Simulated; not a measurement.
A plane-wave DFT run (scalar-relativistic PAW potentials unless the input names others): input and command.

```yaml
crystal:
  lattice:
    - [3.358856601, 0.0, 0.0]
    - [-1.6794283005, 2.9088551441, 0.0]
    - [0.0, 0.0, 5.5242797378]
  atoms:
    - { symbol: Ti, position: [0.0, 0.0, 0.0], spin: 1.0 }
    - { symbol: S, position: [0.3333333333, 0.6666666667, 0.2586983809] }
    - { symbol: S, position: [0.6666666667, 0.3333333333, 0.7413016191] }
basis:
  ecutwfc: 500
kpoints:
  mp_grid: { grid: [12, 12, 8] }
hamiltonian:
  xc: r2scan
scf:
  occupations: { method: gaussian, width: 0.1 }
  convergence: { dr2_threshold: 1.0e-20 }
  max_iter: 100
output:
  forces: true
  eigenvalues: true
  stress: true
magnetization:
  spin_polarized: true
```

```bash
dft run input.yaml --threads 1 --pin off --max-ram 2560MiB --backend cpu --events-out ev --progress --plain --runs-dir out
```

Abridged log:
```
Pseudopotentials: kind: paw
Pseudopotential: Ti, paw, valence charge 12, recommended cutoff 500 eV (meta_gga)
Pseudopotential: S, paw, valence charge 6, recommended cutoff 500 eV (meta_gga)
Functional definition: r2SCAN
Crystal: 3 atoms, lattice volume = 53.975 Å³
Basis set: ecut = 500 eV, 1365 PW (Γ), exchange–correlation on 100×100×180 points (64 copies of the dense FFT grid, shifted against one another)
Bands: 17, of which v1, the nominal top of the filled ones, is band 12 counted from 1 (11 counted from 0)
Symmetry: 12 space group operations
Space group: P-3m1 (ITA 164), of the structure as read, at distance tolerance 3.8e-5 Å
Magnetic group: BNS 164.85 (UNI 1315), of the structure as read, at distance tolerance 3.8e-5 Å
k-points: 131 of 1152
Initial density: superposition of atomic densities (chi_scale 0.1, normalization cell, long waves kept (reshape's long-wave potential 0.03 eV rms))
Starting moments: Σ|m| = 1 μB on 1 of 3 sites
Initial wavefunctions: pseudopotential atomic-orbital guess
Functional: x = r2scan, c = r2scan; τ floored in thin density (d = 2e-4 eV/Å³)
SCF iter   1: F=—  HF=-4320.810266 eV  |F-HF|=—  |Δ(HF+E_count)|=         —  Δρ=4.32e-2 (↑4.32e-2 ↓2.61e-2) dr2=2.30e0  dr2_τ=3.26e-2  dr2_m=2.28e-1  M=0.031 μB ∫|m|=0.624 μB  β_m=0.31  ethr=3.10e-3  ⟨swp⟩=5.0  Hψ=24341  notcnv=0
Mixer restart at iter 1: flushing history
spin=Collinear: Kerker preconditioning applied to the charge; magnetization (m = ρ↑ − ρ↓) channel mixes plain (no charge-response kernel on spin).
SCF iter   2: F=—  HF=-4320.538853 eV  |F-HF|=—  |Δ(HF+E_count)|=   2.71e-1  Δρ=2.85e-2 (↑2.85e-2 ↓2.03e-2) dr2=1.25e0  dr2_τ=2.72e-3  dr2_m=1.17e-1  M=0.024 μB ∫|m|=0.602 μB  β_m=0.32  ethr=3.10e-3  ⟨swp⟩=2.4  Hψ=8781  notcnv=0  defer=215  κ⁻¹=1.0e0(r=1)
SCF iter   3: F=—  HF=-4320.384566 eV  |F-HF|=—  |Δ(HF+E_count)|=   1.54e-1  Δρ=1.27e-2 (↑7.67e-3 ↓1.27e-2) dr2=4.85e-1  dr2_τ=1.20e-3  dr2_m=1.52e-2  M=0.020 μB ∫|m|=0.462 μB  β_m=0.36  ethr=3.10e-3  ⟨swp⟩=2.1  Hψ=7336  notcnv=0  defer=215  κ⁻¹=2.8e-2(r=2)
SCF iter   4: F=—  HF=-4320.426293 eV  |F-HF|=—  |Δ(HF+E_count)|=   4.17e-2  Δρ=8.72e-3 (↑5.56e-3 ↓8.72e-3) dr2=2.74e-1  dr2_τ=3.32e-4  dr2_m=8.28e-3  M=0.015 μB ∫|m|=0.385 μB  β_m=0.30  ethr=2.02e-3  ⟨swp⟩=2.0  Hψ=5613  notcnv=0  defer=213  κ⁻¹=2.2e-2(r=3)
SCF iter   5: F=—  HF=-4320.392745 eV  |F-HF|=—  |Δ(HF+E_count)|=         —  Δρ=5.41e-3 (↑5.41e-3 ↓3.95e-3) dr2=2.48e-2  dr2_τ=4.78e-4  dr2_m=3.47e-3  M= 0.000 μB ∫|m|=0.093 μB  β_m=0.30  ethr=1.14e-3  ⟨swp⟩=2.6  Hψ=7377  notcnv=0  defer=213
Mixer restart at iter 5: flushing history
SCF iter   6: F=—  HF=-4320.410551 eV  |F-HF|=—  |Δ(HF+E_count)|=   1.78e-2  Δρ=4.29e-3 (↑4.29e-3 ↓2.87e-3) dr2=1.58e-2  dr2_τ=2.10e-4  dr2_m=2.18e-3  M=0.000 μB ∫|m|=0.077 μB  β_m=0.32  ethr=1.03e-4  ⟨swp⟩=2.1  Hψ=7173  notcnv=0  defer=200  κ⁻¹=1.0e0(r=1)
SCF iter   7: F=—  HF=-4320.434902 eV  |F-HF|=—  |Δ(HF+E_count)|=   2.44e-2  Δρ=1.31e-3 (↑1.31e-3 ↓9.58e-4) dr2=2.38e-3  dr2_τ=2.52e-5  dr2_m=1.56e-4  M=0.001 μB ∫|m|=0.025 μB  β_m=0.32  ethr=6.57e-5  ⟨swp⟩=2.0  Hψ=8708  notcnv=0  defer=200  κ⁻¹=7.5e-3(r=2)
SCF iter   8: F=—  HF=-4320.434720 eV  |F-HF|=—  |Δ(HF+E_count)|=   1.82e-4  Δρ=7.78e-4 (↑7.78e-4 ↓6.16e-4) dr2=9.33e-4  dr2_τ=1.02e-5  dr2_m=4.88e-5  M=0.001 μB ∫|m|=0.014 μB  β_m=0.32  ethr=9.90e-6  ⟨swp⟩=1.7  Hψ=5466  notcnv=0  defer=199  κ⁻¹=5.2e-3(r=3)
   ...
SCF iter  29: F=—  HF=-4320.434808 eV  |F-HF|=—  |Δ(HF+E_count)|=    0.00e0  Δρ=1.15e-9 (↑1.15e-9 ↓1.13e-9) dr2=3.20e-16  dr2_τ=1.01e-17  dr2_m=4.97e-16  M=0.000 μB ∫|m|=0.000 μB  β_m=0.30  ethr=5.74e-18 (applied; sched 1.00e-12)  ⟨swp⟩=2.4  Hψ=6790  notcnv=0  defer=199  κ⁻¹=7.6e-5(r=8)
SCF iter  30: F=—  HF=-4320.434808 eV  |F-HF|=—  |Δ(HF+E_count)|=    0.00e0  Δρ=2.46e-10 (↑2.46e-10 ↓1.55e-10) dr2=2.53e-17  dr2_τ=1.04e-18  dr2_m=1.31e-17  M= 0.000 μB ∫|m|=0.000 μB  β_m=0.32  ethr=1.33e-18 (applied; sched 1.00e-12)  ⟨swp⟩=2.0  Hψ=7092  notcnv=0  defer=199  κ⁻¹=2.5e-5(r=8)
SCF iter  31: F=—  HF=-4320.434808 eV  |F-HF|=—  |Δ(HF+E_count)|=  1.82e-12  Δρ=4.40e-11 (↑4.21e-11 ↓4.40e-11) dr2=1.11e-18  dr2_τ=7.04e-20  dr2_m=3.52e-19  M= 0.000 μB ∫|m|=0.000 μB  β_m=0.30  ethr=9.19e-19 (applied; sched 1.00e-12)  ⟨swp⟩=1.5  Hψ=5312  notcnv=0  defer=199  κ⁻¹=8.6e-7(r=8)
SCF iter  32: F=—  HF=-4320.434808 eV  |F-HF|=—  |Δ(HF+E_count)|=  2.73e-12  Δρ=2.71e-11 (↑2.71e-11 ↓2.68e-11) dr2=5.01e-19  dr2_τ=1.87e-20  dr2_m=2.61e-19  M=0.000 μB ∫|m|=0.000 μB  β_m=0.30  ethr=9.19e-19 (applied; sched 1.00e-12)  ⟨swp⟩=1.0  Hψ=4454  notcnv=0  defer=199  κ⁻¹=1.8e-6(r=8)
SCF iter  33: F=—  HF=-4320.434808 eV  |F-HF|=—  |Δ(HF+E_count)|=  9.09e-13  Δρ=1.17e-11 (↑9.08e-12 ↓1.17e-11) dr2=2.39e-19  dr2_τ=3.09e-21  dr2_m=5.53e-21  M= 0.000 μB ∫|m|=0.000 μB  β_m=0.32  ethr=9.19e-19 (applied; sched 1.00e-12)  ⟨swp⟩=1.0  Hψ=4454  notcnv=0  defer=199  κ⁻¹=7.4e-7(r=8)
SCF iter  34: F=—  HF=-4320.434808 eV  |F-HF|=—  |Δ(HF+E_count)|=  9.09e-13  Δρ=6.11e-12 (↑6.11e-12 ↓4.28e-12) dr2=3.04e-20  dr2_τ=6.70e-22  dr2_m=7.92e-21  M= 0.000 μB ∫|m|=0.000 μB  β_m=0.33  ethr=9.19e-19 (applied; sched 1.00e-12)  ⟨swp⟩=1.0  Hψ=4454  notcnv=0  defer=199  κ⁻¹=3.6e-7(r=8)
SCF iter  35: F=—  HF=-4320.434808 eV  |F-HF|=—  |Δ(HF+E_count)|=  1.82e-12  Δρ=2.52e-12 (↑2.52e-12 ↓1.75e-12) dr2=1.54e-20  dr2_τ=1.09e-22  dr2_m=1.70e-22  M=0.000 μB ∫|m|=0.000 μB  β_m=0.32  ethr=9.19e-19 (applied; sched 1.00e-12)  ⟨swp⟩=1.0  Hψ=4454  notcnv=0  defer=199  κ⁻¹=1.8e-7(r=8)
SCF iter  36: F=-4320.434808 eV  HF=-4320.434808 eV  |F-HF|=0.00e0  |Δ(HF+E_count)|=  9.09e-13  Δρ=9.62e-13 (↑8.87e-13 ↓9.62e-13) dr2=1.32e-21  dr2_τ=1.74e-23  dr2_m=1.21e-22  M=0.000 μB ∫|m|=0.000 μB  ethr=1.00e-12  ⟨swp⟩=4.8  Hψ=8571  notcnv=0
SCF 1 converged in 36 iterations: F = -4320.434808 eV  dr2 = 1.32e-21
WARN: the starting moments were not kept: the SCF closed with an absolute magnetisation of 2.4e-11 μB, where they sum to 1 μB in size (1 site). That is at most 0.1 of that sum. Measured as dr2_m measures the in/out step, that magnetisation stands 6.1e-23 eV from none, at or under the dr2_threshold of 1.0e-20 eV: it is no larger than a step whose dr2_m would equal this threshold. The system may hold no moment; this SCF shows only that its start led to no more than that. To try another start: raise the starting moments (crystal.atoms[].spin, magnetization.per_species, magnetization.initial_magne ...
this state was not tested for a lower state beside it, because the mixer in use, unlike msr1, does not test its closes by its own steps (another_mixer; see scf.mixing.algorithm and scf.lower_state_search)
SCF converged after 36 iterations
Magnetization: 0.0000 μB (12.0000 up, 12.0000 down)
Absolute magnetization: 0.0000 μB (∫|ρ↑−ρ↓|, with the PAW one-centre terms)
Spin contamination: 0.0000 ħ² per cell (⟨S²⟩ above its minimum at these occupations)
Per-site moments (μB) at R_I (Å): [(0.0, 0.99369097), (0.0, 0.99369097), (0.0, 0.99369097)]
Free energy (F): -4320.434808 eV
Harris-Foulkes:  -4320.434808 eV  (|F-HF|=0.00e0)
Internal energy: -4320.433136 eV  (E = F + TS)
E sigma→0 (E₀):  -4320.433972 eV
Entropy (-TS):   -0.001673 eV (-0.558 meV/atom)
Fermi energy:    8.629629 eV
--- Forces (eV/Å), atoms counted from 1 ---
  atom   1  Ti     0.00000000     0.00000000     0.00000000
  atom   2  S      0.00000000     0.00000000    -0.22848275
  atom   3  S      0.00000000     0.00000000     0.22848275
--- Stress (GPa, compression-positive) ---
        4.002152       0.000000       0.000000
        0.000000       4.002152       0.000000
        0.000000       0.000000       2.431018
  P = ⅓ Tr σ = 3.4784 GPa (34.784 kbar)
```

One setting here is needlessly strict: a threshold far tighter than needed (scf.convergence.dr2_threshold: not typed → 1e-20). It leaves the result as it was and can only cost iterations: the run converged in 36 SCF iterations (reference: 19) with an energy at zero smearing within 0.01 meV/atom of the reference's, pressure 3.48 GPa, largest force 0.228 eV/Å, no gap on the mesh. A reference run from the same start on usual settings converged with pressure 3.48 GPa, largest force 0.228 eV/Å, no gap on the mesh.

The run took 99 s on 1 thread of Arm Neoverse V1, with other jobs on the host, peak memory 0.64 GiB.